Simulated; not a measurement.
Perturbing H₂SeO₄

Base: a structure deposited in the COD whose atoms were relaxed with PBE, the cell held.

```xyz
28
Lattice="4.6233 0.0000 0.0000 0.0000 8.1807 0.0000 0.0000 0.0000 8.5416" Properties=species:S:1:pos:R:3 pbc="T T T"
H     0.8675    2.2349    2.5014
H     3.1791    1.8555    6.0402
H     1.4442    5.9458    6.7722
H     3.7558    6.3252    1.7694
H     3.4161    4.4259    4.1869
H     1.1045    7.8452    4.3547
H     3.5188    3.7548   -0.0839
H     1.2072    0.3355    8.6255
Se    0.8586    4.4057    3.2205
Se    3.1703    7.8653    5.3211
Se    1.4530    3.7750    7.4913
Se    3.7647    0.3154    1.0503
O     1.5794    2.9094    2.7779
O     3.8910    1.1810    5.7637
O     0.7323    5.2713    7.0487
O     3.0439    6.9997    1.4929
O     4.2927    3.9201    4.3730
O     1.9810    0.1703    4.1686
O     2.6423    4.2606    0.1022
O     0.3306    8.0104    8.4394
O     2.0845    5.2132    3.9349
O     4.3962    7.0579    4.6067
O     0.2271    2.9675    8.2057
O     2.5388    1.1228    0.3359
O     0.1615    5.1280    1.9370
O     2.4732    7.1430    6.6046
O     2.1501    3.0527    6.2078
O     4.4618    1.0377    2.3338
```

Sites (sets of like atoms) are named by element and the number of their first atom in this list.

Computed with an electronic-structure code: DFT, PBE, plane waves and PAW, scalar-relativistic, 420 eV cutoff, Γ-centred 5×3×3 k-points, Fermi–Dirac smearing 0.02 eV.

Question: Variant: z stretched by 3 %, ions relaxed. What happens to the gradients (10²¹ V/m²)?

Answer: 

| site | atoms | V_zz base | η base | V_zz variant | η variant |
| --- | --- | --- | --- | --- | --- |
| H1 | 1, 2, 3, 4 | 2.50 | 0.17 | 2.47 | 0.17 |
| H5 | 5, 6, 7, 8 | 2.23 | 0.17 | 2.26 | 0.17 |
| Se | 9, 10, 11, 12 | -7.59 | 0.62 | -7.68 | 0.60 |
| O13 | 13, 14, 15, 16 | 16.07 | 0.90 | 16.05 | 0.90 |
| O17 | 17, 18, 19, 20 | 16.09 | 0.84 | 16.06 | 0.85 |
| O21 | 21, 22, 23, 24 | 18.68 | 0.15 | 18.68 | 0.15 |
| O25 | 25, 26, 27, 28 | 18.61 | 0.14 | 18.61 | 0.14 |

The largest change of V_zz is on Se, from -7.59 to -7.68. The whole tensor moves most on O13, by 0.47 along its most changed direction. In per cent, |V_zz| changes by -1 to +1 on H, +1 on Se, 0 on O (all sites that start above 0.5).

Cost: of two timed runs behind this (inputs of 28 atoms), the shorter took 55 s of wall time and the longer 86 s, on 4 threads of Arm Neoverse V2. Launch command: `dft run input.yaml --threads 4 --pin off --max-ram 8192MiB --backend cpu --events-out ev --progress --plain --runs-dir out`. The hosts were shared, so the times are rough. The program was a development build.
